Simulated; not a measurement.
Al₆Tc, space group Cmcm, a dry run that shows the plan

Computed with the program's Python interface.

The cells in order, each with its output:

**Cell 1**
```python
import dft as az
from pymatgen.core import Lattice, Structure
from pymatgen.io.ase import AseAtomsAdaptor
```

**Cell 2**
```python
pmg_structure = Structure(
    Lattice([(3.78544823, -3.26803462, 0.0), (3.78544823, 3.26803462, 0.0), (0.0, 0.0, 8.97717816)]),
    ["Al", "Al", "Al", "Al", "Al", "Al", "Al", "Al", "Al", "Al", "Al", "Al", "Tc", "Tc"],
    [
        (0.32421934, 0.32421934, 0.0),
        (0.67578066, 0.67578066, 0.5),
        (0.67578066, 0.67578066, 0.0),
        (0.32421934, 0.32421934, 0.5),
        (0.86562793, 0.13437207, 0.6006225),
        (0.13437207, 0.86562793, 0.1006225),
        (0.86562793, 0.13437207, 0.8993775),
        (0.13437207, 0.86562793, 0.3993775),
        (0.97324393, 0.38968594, 0.25),
        (0.02675607, 0.61031406, 0.75),
        (0.61031406, 0.02675607, 0.25),
        (0.38968594, 0.97324393, 0.75),
        (0.45754486, 0.54245514, 0.25),
        (0.54245514, 0.45754486, 0.75),
    ],
)
crystal = az.Crystal.from_ase(AseAtomsAdaptor.get_atoms(pmg_structure))
```

**Cell 3**
```python
crystal.resolved().sites[-1]
```
Output:
```text
Site(symbol='Tc', position=(0.54245514, 0.45754486, 0.75), moment=None, axis=None, held=None, saved=None)
```

**Cell 4**
```python
setup = (
    crystal.calculation()
    .scf(extra_bands=8)
    .functional("r2scan", dispersion="D4")
    .occupations("Methfessel-Paxton", width=0.02)
    .accuracy("high")
    .basis(300, density_ratio=4)
    .mixing("broyden")
    .kpoints(4, 4, 2, shift=0.5)
)
session = setup.session()
print("features:", ", ".join(session.active_features))
print("SCF threshold (eV):", session.dr2_threshold)
planned = session.plan(dry_run=True)
told = planned.describe()
for name in ("ecut_ev", "ecutrho_ev", "n_bands", "nominal_top_band", "n_pw_range", "fft_dense", "fft_smooth", "n_sym_ops", "cell_volume_ang3"):
    print(f"{name:18s} {told[name]}")
for notice in planned.prep()["deck_notices"]:
    print("resolved:", notice["kind"])
```
Output:
```text
DeckWarning: basis.ecutwfc = 300 eV is below the records' recommended 500 eV, and the density's cutoff is lower with it unless basis.ecutrho_ratio is high enough to keep the records' density cutoff: compare with a run at a higher cutoff
DeckWarning: basis.ecutrho_ratio = 4 (ecutrho = 1200 eV) is below the records' recommended 2000 eV
features: FinerXcGrid, AnyPaw, Paw, Mgga, R2scan, ShiftedKMesh, PairwiseDispersion, FractionalOccupations, MethfesselPaxtonSmearing
SCF threshold (eV): 1e-07
ecut_ev            300.0
ecutrho_ev         1200.0
n_bands            41
nominal_top_band   33
n_pw_range         [2608, 2639]
fft_dense          [36, 36, 60]
fft_smooth         [30, 30, 50]
n_sym_ops          8
cell_volume_ang3   222.1129087576388
resolved: cutoff_below_recommended
resolved: cutoff_below_recommended
resolved: extra_bands_typed
resolved: empty_state_headroom_below_auto
resolved: check_enabled
```

The structure comes from a database and needn't be a stable phase.

The run behind this (14 atoms in its input) needed 1.2 s (wall time) on one thread of Arm Neoverse V1. The host was shared with other jobs. The program was a development build.
